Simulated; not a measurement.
Computed with an electronic-structure code, DFT PBE, scalar-relativistic, plane waves, PAW. All cells share a 420 eV cutoff and Γ-centred k meshes spaced at most about 0.3 Å⁻¹ (about 0.25 or finer for metals, 2π included). No spin polarisation.

Each guess is relaxed in cell and atoms at zero pressure, on a coarse mesh first where it starts far from rest and then on a converged one. The steps can't lower the symmetry of the start, but it can rise. Energies are static (0 K, no zero-point motion).

Two unrelaxed guesses for Nb2AlC:

Guess 1.

```cif
data_structure
_symmetry_space_group_name_H-M 'Immm'
_symmetry_Int_Tables_number 71
_cell_length_a 4.6387
_cell_length_b 4.8359
_cell_length_c 6.1737
_cell_angle_alpha 90.000
_cell_angle_beta 90.000
_cell_angle_gamma 90.000
_cell_volume 138.49
loop_
_atom_site_label
_atom_site_type_symbol
_atom_site_symmetry_multiplicity
_atom_site_Wyckoff_symbol
_atom_site_fract_x
_atom_site_fract_y
_atom_site_fract_z
_atom_site_occupancy
Al1 Al 2 d 0.00000 0.50000 0.00000 1
Nb1 Nb 4 i 0.00000 0.00000 0.77432 1
C1 C 2 c 0.00000 0.00000 0.50000 1
```

Guess 2.

```cif
data_structure
_symmetry_space_group_name_H-M 'P6/mmm'
_symmetry_Int_Tables_number 191
_cell_length_a 4.0269
_cell_length_b 4.0269
_cell_length_c 4.9160
_cell_angle_alpha 90.000
_cell_angle_beta 90.000
_cell_angle_gamma 120.000
_cell_volume 69.04
loop_
_atom_site_label
_atom_site_type_symbol
_atom_site_symmetry_multiplicity
_atom_site_Wyckoff_symbol
_atom_site_fract_x
_atom_site_fract_y
_atom_site_fract_z
_atom_site_occupancy
Al1 Al 1 a 0.00000 0.00000 0.00000 1
Nb1 Nb 2 c 0.33333 0.66667 0.00000 1
C1 C 1 b 0.00000 0.00000 0.50000 1
```

Question: Which guess leads to the lower structure, and by how much?

Answer: Guess 1 ends lower, by 0.98 eV/atom. Guess 1: Immm at 17.3 Å³/atom → Immm at 16.5 Å³/atom; Guess 2: P6/mmm at 17.3 Å³/atom → P6/mmm at 18.0 Å³/atom. Counting Al or Nb atoms around C (for each partner element, those within 1.25 times its shortest distance or 1.15 times the sum of covalent radii, where it is the nearest in units of that sum or under 1.3; a plus sign parts groups by distance over the sum of covalent radii), the end of guess 1 has C 2+2 and the end of guess 2 has C 2. End of guess 1. Conventional cell: a = 3.923 Å, b = 4.849 Å, c = 6.934 Å. Around Al lie 2 C at 1.96 Å and 8 Nb at 2.82 Å; around Nb lie 1 C at 2.03 Å, 4 Al at 2.82 Å, 1 Nb at 2.88 Å and 4 Nb at 3.17 Å; C is surrounded by 2 Al at 1.96 Å and 2 Nb at 2.03 Å. End of guess 2. Conventional cell: a = 4.747 Å, c = 3.694 Å. Al is surrounded by 2 C at 1.85 Å and 6 Nb at 2.74 Å; around Nb lie 3 Nb at 2.74 Å and 3 Al at 2.74 Å; around C lie 2 Al at 1.85 Å.

Ends held by symmetry can be saddle points. Neither end is the lowest form computed: that has the MAX phase (211) type, space group P6_3/mmc (No. 194), is reached from a Materials Project cell and lies 1.20 eV/atom below the better end. Even the lowest of the cells shown lies +0.65 eV/atom against the elements. Some types were kept out of the candidates beforehand, so the set may lack a known form.
